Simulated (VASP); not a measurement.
# HCl in VASP 6.6.1, single-point calculation

INCAR

```
LASPH = .TRUE.
LREAL = .FALSE.
NSW = 0
ISMEER = 0
LWAVE = .FALSE.
PREC = Accurate
EDIFF = 1E-7
SIGMA = 0.02
GGA = PE
LCHARG = .FALSE.
ISIF = 2
NBANDS = 11
IBRION = -1
ENCUT = 520
NELM = 66
```

KPOINTS

```
KPOINTS created by Atomic Simulation Environment
0
Gamma
10 10 10
0 0 0
```

POSCAR

```
H  Cl
 1.0000000000000000
     0.0000000000000000    3.4610167782999999    3.4019501317000000
     1.5541321423000001    0.0000000000000000    3.4019501317000000
     1.5541321423000001    3.4610167782999999    0.0000000000000000
 H   Cl
   1   1
Cartesian
  0.0000000000000000  0.0000000000000000  0.0000000000000000
  1.5541321422999999  3.4610167782999994  3.4019501316999996
```

The recommended PBE PAW datasets give the neutral cell 8 valence electrons.

Command

```
mpirun -np 1 vasp_std
```

Task: Predict the outcome of this run.

Result: It converged. Results: gap between bands v and c on the k mesh 2.39 eV; least direct gap on the k mesh 2.72 eV; pressure -0.1 GPa. Band v is the last that the valence electrons fill when counted band by band, and c is the next.

OSZICAR

```
N       E                     dE             d eps       ncg     rms          rms(c)
DAV:   1     0.291412917337E+02    0.29141E+02   -0.31502E+03  3778   0.565E+02
DAV:   2    -0.394967285421E+01   -0.33091E+02   -0.31849E+02  4683   0.113E+02
DAV:   3    -0.560234769537E+01   -0.16527E+01   -0.16507E+01  4690   0.267E+01
DAV:   4    -0.561388537306E+01   -0.11538E-01   -0.11537E-01  4648   0.259E+00
DAV:   5    -0.561401531474E+01   -0.12994E-03   -0.12344E-03  4972   0.252E-01    0.445E+00
DAV:   6    -0.556098784563E+01    0.53027E-01   -0.13266E-01  4336   0.161E+00    0.294E+00
DAV:   7    -0.556175494910E+01   -0.76710E-03   -0.65380E-02  4465   0.128E+00    0.937E-01
DAV:   8    -0.556301798165E+01   -0.12630E-02   -0.60798E-03  4461   0.435E-01    0.785E-02
DAV:   9    -0.556306906253E+01   -0.51081E-04   -0.12877E-04  4731   0.765E-02    0.287E-02
DAV:  10    -0.556310288484E+01   -0.33822E-04   -0.36010E-05  4374   0.411E-02    0.607E-03
DAV:  11    -0.556310291317E+01   -0.28337E-07   -0.99748E-07  5256   0.670E-03
   1 F= -.55631029E+01 E0= -.55631075E+01  d E =0.138086E-04
```

One setting is odd (misspelt tag), but here it hardly changes the result.

On sound settings PBE gives a gap of 2.39 eV on its mesh and a pressure of -0.1 GPa for the intended cell. This run's energy (σ→0) differs from it by 0 meV an atom.

Run time: the VASP run behind this (2 atoms in its input) took 48 s (wall time) on one MPI rank of Intel Xeon Platinum 8488C. The host was shared with other jobs, which can slow a run.
